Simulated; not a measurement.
# Pa (I4/mmm): a series of runs

Aim: see how the results for Pa move with the level of theory and the settings. Levels: BLYP+D3(BJ)+ATM, PBE+U. Tasks: projected density of states, band structure.

Program: an electronic-structure code. These are calculated values, not measurements. Logs are shortened: lines on timing, memory, paths and dates and some standing lists are left out, and cuts for length are marked.

### 1 The structure

It takes space group I4/mmm (No. 139, tetragonal). The conventional cell has a = 3.925 Å, b = 3.925 Å, c = 3.238 Å, α = 90.00°, β = 90.00°, γ = 90.00°. Pa (site symmetry 4/mmm) is surrounded by 10 Pa at 3.21 to 3.24 Å.

### 2 Projected density of states, BLYP+D3(BJ)+ATM, spin-orbit coupling, no magnetisation

Input file input.yaml:

```yaml
crystal:
  lattice:
    - [-1.9625, 1.9625, 1.619]
    - [1.9625, -1.9625, 1.619]
    - [1.9625, 1.9625, -1.619]
  atoms:
    - { symbol: Pa, position_ang: [0.0, 0.0, 0.0] }
kpoints:
  mp_grid: { grid: [8, 8, 8] }
  band_path:
    path:
      - [0.0, 0.0, 0.0]
      - [0.0, 0.0, 0.5]
      - [-0.5, 0.5, 0.5]
      - [0.0, 0.0, 0.0]
      - [0.4201431133, 0.4201431133, -0.4201431133]
      - [0.25, 0.25, 0.25]
      - [0.0, 0.5, 0.0]
      - [-0.4201431133, 0.5798568867, 0.4201431133]
    npoints: 8
scf:
  occupations: { method: fermi_dirac, width: 0.025 }
hamiltonian:
  xc: blyp
  dispersion: d3bjatm
  pseudopotentials: { kind: all_electron, lapw: { basis_error: 0.001 } }
magnetization:
  noncollinear: true
  spin_orbit: true
output:
  forces: true
  stress: true
  eigenvalues: true
  fatbands: true
  dos: { projected: true, de: 0.1, e_range: [-20, 10] }
  populations: true
```

Potentials or basis: all-electron LAPW, relativistic spinors.

Started as:

```
dft run input.yaml --threads 2 --pin off --max-ram 5120MiB --backend cpu --events-out ev --progress --plain --runs-dir out
```

Standard output:

```text
Warning: RAYON_NUM_THREADS=2 ignored (pool sized by the plan → 2); use --threads N
Pa: projections on atomic orbitals take those of the free atom 1s2 2s2 2p6 3s2 3p6 3d10 4s2 4p6 4d10 4f14 5s2 5p6 5d10 5f2 6s2 6p6 6d1 7s2, of charge +0.00 (hamiltonian.pseudopotentials.projection_atoms)
LAPW: plane waves up to 7.913 Å⁻¹, error target 1.0e-3 eV per atom; Dirac's equation on spinors; Pa in spheres of 1.607 Å, 31 of its electrons in bands (how accurate: hamiltonian.pseudopotentials.lapw.basis_error, Limitations)
band count auto-derived: 50 (N_el = 31.0; filled up to band 31; 40 by the electrons, moments and atoms)
Engine: dft, aarch64-unknown-linux-gnu
Pseudopotentials: kind: all_electron
Pseudopotential: Pa, LAPW, valence charge 31, lapw/all_electron/dirac/gaussian/Pa, Dirac's equation, gaussian nucleus
Functional definition: BLYP
  parameter beta = 0.0042
  parameter a = 0.04918
  parameter b = 0.132
  parameter c = 0.2533
  parameter d = 0.349
  exchange = b88_x(beta = beta)
  correlation = lyp_c(a = a, b = b, c = c, d = d)
non-collinear run that drives no moment, with spin-orbit: no starting moment large enough to seed its density (crystal.atoms[].spin), no starting occupations that ask for one, no magnetisation constraint and no magnetic field, so the semilocal B_xc is pinned to zero
Crystal: 1 atoms, lattice volume = 24.942 Å³
Basis set: ecut = 238.54806691310625 eV, 193 PW (Γ), exchange–correlation at level 2
Bands: 50, of which v1, the nominal top of the filled ones, is band 31 counted from 1 (30 counted from 0)
Symmetry: 16 space group operations + 16 with time reversal
Magnetic group: BNS 139.532 (UNI 1192), of the structure as read, at distance tolerance 2.9e-5 Å
k-points: 59 of 512
Non-local potential: Pa, projectors of the file, none
Initial density: superposition of atomic densities (chi_scale 0.1, normalization cell)
Initial wavefunctions: plane waves of lowest kinetic energy (no species holds an atomic orbital)
Functional: x = b88, c = lyp
iter 1 solved again at ethr=8.26e-4 eV; its pass at ethr=1.00e-1 eV (dr2=2.56e-1 eV) is discarded
SCF iter   1: F=—  HF=-742549.762966 eV  |F-HF|=—  |Δ(HF+E_count)|=         —  Δρ=3.60e-2  dr2=2.57e-1  dr2_m=0.00e0 (ungated)  ethr=8.26e-4  |M|=0.00e0 ∫|m|=0.00e0 μB  β_m=0.30  ⟨swp⟩=2.4  Hψ=18100  notcnv=0
preconditioner: auto → Kerker (q_TF=auto, 2.829 Å⁻¹)  [metal: Δε(μ)=0.015 eV  Ē_g=14.776 eV  σ=0.025 eV  W_gap=0.15  n_scr=12 (ndim 8)  ℏωp=24.7 eV  f_vac=0.000  D(μ)=2.62/eV (n_scr^D=34)]
spin=Noncollinear: Kerker preconditioning applied to the charge; magnetization (m_x, m_y, m_z) channels mix plain (no charge-response kernel on spin).
SCF iter   2: F=—  HF=-742547.909503 eV  |F-HF|=—  |Δ(HF+E_count)|=    1.85e0  Δρ=1.70e-2  dr2=6.63e-2  dr2_m=0.00e0 (ungated)  ethr=8.26e-4  |M|=0.00e0 ∫|m|=0.00e0 μB  β_m=0.36  ⟨swp⟩=3.0  Hψ=9888  notcnv=0
SCF iter   3: F=—  HF=-742547.760190 eV  |F-HF|=—  |Δ(HF+E_count)|=   1.49e-1  Δρ=7.70e-3  dr2=1.75e-2  dr2_m=0.00e0 (ungated)  ethr=2.14e-4  |M|=0.00e0 ∫|m|=0.00e0 μB  β_m=0.53  ⟨swp⟩=2.0  Hψ=9352  notcnv=0
SCF iter   4: F=—  HF=-742547.761112 eV  |F-HF|=—  |Δ(HF+E_count)|=         —  Δρ=6.16e-3  dr2=1.02e-2  dr2_m=0.00e0 (ungated)  ethr=5.65e-5  |M|=0.00e0 ∫|m|=0.00e0 μB  β_m=0.69  ⟨swp⟩=2.0  Hψ=9424  notcnv=0
the basis was enlarged: its passes take 2.9 MiB over the memory plan, 2 of 2 planned eigensolver slots
iter 5 solved again at ethr=1.96e-6 eV; its pass at ethr=3.30e-5 eV (dr2=6.09e-4 eV) is discarded
SCF iter   5: F=—  HF=-742547.756214 eV  |F-HF|=—  |Δ(HF+E_count)|=   4.90e-3  Δρ=1.53e-3  dr2=6.09e-4  dr2_m=0.00e0 (ungated)  ethr=1.96e-6  |M|=0.00e0 ∫|m|=0.00e0 μB  β_m=0.71  ⟨swp⟩=2.0  Hψ=14602  notcnv=0
SCF iter   6: F=—  HF=-742547.755333 eV  |F-HF|=—  |Δ(HF+E_count)|=   8.81e-4  Δρ=8.28e-4  dr2=1.85e-4  dr2_m=0.00e0 (ungated)  ethr=1.96e-6  |M|=0.00e0 ∫|m|=0.00e0 μB  β_m=0.71  ⟨swp⟩=2.5  Hψ=8426  notcnv=0
SCF iter   7: F=—  HF=-742547.754797 eV  |F-HF|=—  |Δ(HF+E_count)|=   5.36e-4  Δρ=2.61e-4  dr2=1.86e-5  dr2_m=0.00e0 (ungated)  ethr=5.97e-7  |M|=0.00e0 ∫|m|=0.00e0 μB  β_m=0.86  ⟨swp⟩=3.0  Hψ=8608  notcnv=0
SCF iter   8: F=—  HF=-742547.754761 eV  |F-HF|=—  |Δ(HF+E_count)|=   3.68e-5  Δρ=9.35e-5  dr2=3.44e-6  dr2_m=0.00e0 (ungated)  ethr=6.01e-8  |M|=0.00e0 ∫|m|=0.00e0 μB  β_m=0.93  ⟨swp⟩=3.0  Hψ=8562  notcnv=0
SCF iter   9: F=—  HF=-742547.754761 eV  |F-HF|=—  |Δ(HF+E_count)|=   2.18e-7  Δρ=1.67e-5  dr2=7.50e-8  dr2_m=0.00e0 (ungated)  ethr=1.11e-8  |M|=0.00e0 ∫|m|=0.00e0 μB  β_m=0.93  ⟨swp⟩=2.0  Hψ=8370  notcnv=0
SCF iter  10: F=-742547.754761 eV  HF=-742547.754761 eV  |F-HF|=2.33e-9  |Δ(HF+E_count)|=   2.55e-7  Δρ=5.18e-6  dr2=6.07e-9  dr2_m=0.00e0 (ungated)  ethr=2.42e-10  |M|=0.00e0 ∫|m|=0.00e0 μB  ⟨swp⟩=2.7  Hψ=8456  notcnv=0
SCF 1 converged in 10 iterations: F = -742547.754761 eV  dr2 = 6.07e-9
NSCF: frozen V_eff on 57 k-points
SCF converged after 10 iterations
Magnetization: |M| = 0.0000 μB,  M = (+0.0000, +0.0000, +0.0000) μB
Absolute magnetization: 0.0000 μB (∫|m|)
  site 0: m = (+0.0000, +0.0000, +0.0000) μB, |m| = 0.0000 μB  (R = 1.61 Å)
Free energy (F): -742547.754761 eV
Harris-Foulkes:  -742547.754761 eV  (|F-HF|=2.33e-9)
Internal energy: -742547.747936 eV  (E = F + TS)
E sigma→0 (E₀):  -742547.751348 eV
Entropy (-TS):   -0.006825 eV (-6.825 meV/atom)
Fermi energy:    27.547675 eV
--- Per-component energies (eV) ---
  E_band       = -2012.896134
  E_kinetic    = 903011.565400
  E_xc         = -12798.687519
  E_electrostatic = -1632759.096080  (all electrons and nuclei)
  E_disp       = -1.529737  (pairwise vdW)
  E_smearing   = -0.006825  (= −TS)
  E_closure    = 0.000000  (closes the sum)
  E_atoms      = -742539.197817  (free atoms, spherical and without spin; not in F)
  Σ components = -742547.754761   (vs F -742547.754761, Δ=0.00e0)
  Basis errors (estimates in eV, not in F): energy 7.6e-5 per atom: plane waves 4.0e-5 (2.1e-5 summed), levels above the bands 7.5e-117, relativity 7.4e-7, radial functions 3.5e-5, core shells 4.4e-8; eigenvalues (radial functions only) 4.9e-7; not estimated: angular momenta, meshes, grids; target (lapw.basis_error) 1.0e-3; muffin-tin radii Pa 1.607 Å
--- Forces (eV/Å), atoms counted from 1 ---
  atom   1  Pa     0.00000000     0.00000000     0.00000000
  max |Σ_I F_I| component: 1.01e-28 eV/Å
--- Stress (GPa, compression-positive) ---
       -2.486231       0.000000      -0.000000
        0.000000      -2.486231      -0.000000
       -0.000000      -0.000000      -1.387840
  P = ⅓ Tr σ = -2.1201 GPa (-21.201 kbar)
--- Band table (eV; the first three rows and the last of 59) ---
  k-point 0: bands = ["-262.6700", "-262.6700", "-203.6901", "-203.6901", "-153.3180", "-153.3180", "-153.2882", "-153.2882", "-66.5712", "-66.5712", "-66.5418", "-66.5418", "-59.1173", "-59.1173", "-59.0910", "-59.0910", "-59.0783", "-59.0783", "-14.3740", "-14.3740", "4.0154", "4.0154", "13.1305", "13.1305", "13.4974", "13.4974", "23.0386", "23.0386", "27.1450", "27.1450", "27.1707", "27.1707", "27.3351", "27.3351", "28.1057", "28.1057", "29.3195", "29.3195", "29.6482", "29.6482", "29.9883", "29.9883", "30.4979", "30.4979", "30.5473", "30.5473", "30.7908", "30.7908", "30.8151", "30.8151"]
  k-point 1: bands = ["-262.6700", "-262.6700", "-203.6901", "-203.6901", "-153.3180", "-153.3180", "-153.2882", "-153.2882", "-66.5711", "-66.5711", "-66.5417", "-66.5417", "-59.1172", "-59.1172", "-59.0906", "-59.0906", "-59.0783", "-59.0783", "-14.3157", "-14.3157", "3.8789", "3.8789", "12.5853", "12.5853", "13.3599", "13.3599", "23.8357", "23.8357", "26.8452", "26.8452", "27.1372", "27.1372", "27.8771", "27.8771", "28.1510", "28.1510", "29.3334", "29.3334", "29.3889", "29.3889", "29.7576", "29.7576", "30.2634", "30.2634", "30.5120", "30.5120", "30.7167", "30.7167", "32.2812", "32.2812"]
  k-point 2: bands = ["-262.6700", "-262.6700", "-203.6901", "-203.6901", "-153.3180", "-153.3180", "-153.2882", "-153.2882", "-66.5708", "-66.5708", "-66.5415", "-66.5415", "-59.1169", "-59.1169", "-59.0898", "-59.0898", "-59.0781", "-59.0781", "-14.1714", "-14.1714", "3.5289", "3.5289", "11.4496", "11.4496", "13.2161", "13.2161", "24.6562", "24.6562", "27.0880", "27.0880", "27.2852", "27.2852", "28.2207", "28.2207", "28.5026", "28.5026", "28.9005", "28.9005", "29.5722", "29.5722", "30.0211", "30.0211", "30.3651", "30.3651", "30.5240", "30.5240", "30.6443", "30.6443", "34.1349", "34.1349"]
  k-point 58: bands = ["-262.6700", "-262.6700", "-203.6901", "-203.6901", "-153.3181", "-153.3181", "-153.2883", "-153.2883", "-66.5696", "-66.5696", "-66.5405", "-66.5405", "-59.1159", "-59.1159", "-59.0861", "-59.0861", "-59.0775", "-59.0775", "-13.6006", "-13.6006", "2.5789", "2.5789", "9.8192", "9.8192", "11.0521", "11.0521", "23.5649", "23.5649", "24.2043", "24.2043", "28.0171", "28.0171", "28.5929", "28.5929", "28.6072", "28.6072", "28.8791", "28.8791", "29.8264", "29.8264", "30.0752", "30.0752", "30.1247", "30.1247", "37.1791", "37.1791", "37.5137", "37.5137", "37.6225", "37.6225"]
--- Löwdin populations: 1 site ---
  site symbol       q [e]
     0     Pa     90.7840
  spilling = 0.002374 (of n_electrons = 91.000000)
```

It took 73 s on 2 threads of Arm Neoverse V1, shared host; peak memory 0.54 GiB.

Results:

```
Free energy             : -742547.7548 eV
Pressure                : -2.1 GPa
Band gap along the path : none (metal or under the smearing width)
```

Levels at the corners of the path, in eV from the Fermi level:
| point | band 28 | band 29 | band 30 | band 31 | band 32 | band 33 |
| --- | --- | --- | --- | --- | --- | --- |
| Γ | -4.51 | -0.40 | -0.40 | -0.38 | -0.38 | -0.21 |
| X | -3.04 | -0.50 | -0.50 | 0.22 | 0.22 | 1.04 |
| M | -3.98 | -3.34 | -3.34 | 0.47 | 0.47 | 1.05 |
| Γ | -4.51 | -0.40 | -0.40 | -0.38 | -0.38 | -0.21 |
| Z | -3.73 | -2.15 | -2.15 | 0.38 | 0.38 | 0.95 |
| P | -0.68 | 0.44 | 0.44 | 0.56 | 0.56 | 0.75 |
| N | -3.50 | -1.96 | -1.96 | 0.05 | 0.05 | 0.83 |
| Z1 | -3.73 | -2.15 | -2.15 | 0.38 | 0.38 | 0.95 |

States per cell in windows of 1 eV (zero at the Fermi level; states under -8 eV left out):
```csv
from (eV),total
-8.0,0.00
-7.0,0.00
-6.0,0.00
-5.0,0.00
-4.0,0.14
-3.0,1.36
-2.0,1.52
-1.0,1.88
0.0,3.95
1.0,3.96
2.0,4.99
3.0,1.54
4.0,0.97
5.0,1.26
6.0,1.01
7.0,0.42
```

Caveat: an open f shell can end in a state above the lowest; the k mesh is thin for a metal, which can move the energy by tens of meV per atom; pairwise dispersion overbinds metals, which lowers pressure and volume.

### 3 Band structure, PBE+U, non-collinear spin, ferromagnetic start

Input file input.yaml:

```yaml
crystal:
  lattice:
    - [-1.9625, 1.9625, 1.619]
    - [1.9625, -1.9625, 1.619]
    - [1.9625, 1.9625, -1.619]
  atoms:
    - { symbol: Pa, position: [0.0, 0.0, 0.0], spin: 0.5, spin_axis: [1.0, 0.0, 0.0] }
kpoints:
  mp_grid: { grid: [8, 8, 8] }
  band_path:
    path:
      - [0.0, 0.0, 0.0]
      - [0.0, 0.0, 0.5]
      - [-0.5, 0.5, 0.5]
      - [0.0, 0.0, 0.0]
      - [0.4201431133, 0.4201431133, -0.4201431133]
      - [0.25, 0.25, 0.25]
      - [0.0, 0.5, 0.0]
      - [-0.4201431133, 0.5798568867, 0.4201431133]
    npoints: 8
scf:
  occupations: { method: fermi_dirac, width: 0.1 }
hamiltonian:
  xc: pbe
  pseudopotentials:
    kind: all_electron
    lapw: { basis_error: 0.001, muffin_tin_radii: { Pa: 1.558 } }
  hubbard:
    sites: [{ species: Pa, l: f, u_eff: 5 }]
    double_counting: fll
    projectors: ortho-atomic
magnetization:
  noncollinear: true
output:
  forces: true
  stress: true
  eigenvalues: true
```

Potentials or basis: all-electron LAPW, scalar-relativistic.

Started as:

```
dft run input.yaml --threads 2 --pin off --max-ram 5120MiB --backend cpu --events-out ev --progress --plain --runs-dir out
```

Wall time 74 s (2 threads of Arm Neoverse V1, shared host); peak memory 0.64 GiB.

It converged, with:

```yaml
Free_energy: -739895.4858 eV
Pressure: 15.4 GPa
Band_gap_along_the_path: none (metal or under the smearing width)
Net_moment: 0.00 μB per cell
Absolute_moment: 0.00 μB per cell
```

Stress tensor (GPa, compression positive):
```
15.43  0.00  0.00
 0.00 15.43  0.00
 0.00  0.00 15.27
```

Levels at the corners of the path, in eV from the Fermi level:
```tsv
point	band 28	band 29	band 30	band 31	band 32	band 33
Γ	-5.44	-1.06	-1.06	-0.16	-0.16	-0.16
X	-3.90	-0.23	-0.23	0.26	0.26	0.86
M	-4.78	-4.15	-4.15	1.09	1.09	1.47
Γ	-5.44	-1.06	-1.06	-0.16	-0.16	-0.16
Z	-4.46	-2.84	-2.84	0.98	0.98	1.38
P	-0.67	-0.67	-0.67	0.96	0.96	1.12
N	-4.33	-2.78	-2.78	0.75	0.75	1.34
Z1	-4.46	-2.84	-2.84	0.98	0.98	1.38
```

Moments on the atoms (μB; x, y, z):
```
Pa  0.00 0.00 0.00
```

Caveat: an open f shell can end in a state above the lowest; the k mesh is thin for a metal, which can move the energy by tens of meV per atom; spin-orbit coupling is left out, which moves the levels of the heavy elements; the U is typed as a test and isn't derived for this compound; the starting moments weren't kept.
